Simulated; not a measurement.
# What a change of settings does to a run on TiPd

Structure from Materials Project entry mp-11546 (possibly hypothetical), not relaxed further.

First run: DFT, LDA, PAW with the program's default frozen-core files, scalar-relativistic.

Command: `dft run input.yaml --threads 1 --pin off --max-ram 2048MiB --backend cpu --events-out ev --progress --plain --runs-dir out` The run took 15 s on 1 thread of Arm Neoverse V1, on a shared host, peak memory 0.39 GiB.

```yaml
crystal:
  lattice:
    - [3.1758, 0.0, 0.0]
    - [0.0, 3.1758, 0.0]
    - [0.0, 0.0, 3.1758]
  atoms:
    - { symbol: Ti, position: [0.5, 0.5, 0.5] }
    - { symbol: Pd, position: [0.0, 0.0, 0.0] }
kpoints:
  mp_grid: { grid: [13, 13, 13] }
  band_path:
    path:
      - [0.0, 0.0, 0.0]
      - [0.0, 0.5, 0.0]
      - [0.5, 0.5, 0.0]
      - [0.0, 0.0, 0.0]
      - [0.5, 0.5, 0.5]
      - [0.0, 0.5, 0.0]
      - [0.5, 0.5, 0.5]
      - [0.5, 0.5, 0.0]
    npoints: 14
scf:
  occupations: { method: fermi_dirac, width: 0.05 }
hamiltonian:
  xc: lda
  pseudopotentials: { kind: paw }
output:
  forces: true
  stress: true
  eigenvalues: true
  efg: { contact_densities: true }
  populations: true
  bader: true
  dos: { projected: true, de: 0.2, e_range: [-14, 8] }
  write_density: true
  write_potential: true
  elf: true
  volumetric_format: npy
```

Result: converged; pressure -11.03 GPa; no gap on the k mesh; 6 SCF iterations.

Spin polarisation is left out, and whether a magnetic state lies lower isn't shown here.

The input is then changed:

```diff
@@ -25,4 +25,5 @@
   xc: lda
   pseudopotentials: { kind: paw }
+  hubbard: { sites: [{ species: Ti, l: d, u_eff: 4.0 }], double_counting: fll }
 output:
   forces: true
@@ -31,6 +32,4 @@
   efg: { contact_densities: true }
   populations: true
-  bader: true
-  dos: { projected: true, de: 0.2, e_range: [-14, 8] }
   write_density: true
   write_potential: true
```

**Question.** What does the second run give?

**Answer.** It converged; pressure -5.16 GPa; no gap on the k mesh; 13 SCF iterations.
